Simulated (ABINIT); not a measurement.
The system is SnSeS.

```
Sn Se S
1.0
     3.76020    0.00000    0.00000
    -1.88010    3.25643    0.00000
     0.00000    0.00000    6.36403
Sn Se S
1 1 1
Direct
  0.33333 0.66667 0.00765
  0.00000 0.00000 0.75771
  0.66667 0.33333 0.23464
```

The cell comes from a database or a generator and needn't be the stable form of this composition.

Base run:

* Program: ABINIT 10.8.3 (patched build)
* Functional: LDA
* Potentials or basis: PseudoDojo NC SR LDA v0.4 stringent
* Cutoff: 1415 eV
* k mesh: 6 × 6 × 3
* Occupations: fermi-dirac, width 0.05 eV
* Spin: no spin polarisation

Its results: band gap on the k mesh 0.83 eV, indirect (least direct gap 1.18 eV); pressure -2.3 GPa; largest force 0.093 eV/Å.

Q: The run is repeated on the same cell with these changes: functional from LDA to PBEsol; potentials or basis from PseudoDojo NC SR LDA v0.4 stringent to PseudoDojo NC SR PBEsol v0.4.1 standard; cutoff from 1415 eV to 1170 eV; valence electrons from 52 to 36. What comes out?

A: Band gap on the k mesh 0.91 eV, indirect (least direct gap 1.30 eV); pressure -0.5 GPa; largest force 0.068 eV/Å.

Caveats: spin-orbit coupling is left out, which moves the levels of the heavy elements; an odd mesh through Γ misses points on the zone boundary, where band edges often lie; this functional lacks dispersion, which binds the layers, so the pressure and a relaxed spacing across them are unreliable (some runs).

Wall times with 3 atoms in the input: LDA single point, 4.6 min on one thread of Arm Neoverse V1; PBEsol single point, 5.6 min on one thread of Intel Xeon at 2.5 GHz (Skylake/Cascade Lake). Launch command: `abinit run.abi > log 2>&1`. The times give a sense of scale, and aren't a controlled comparison. The hosts were shared with other jobs.
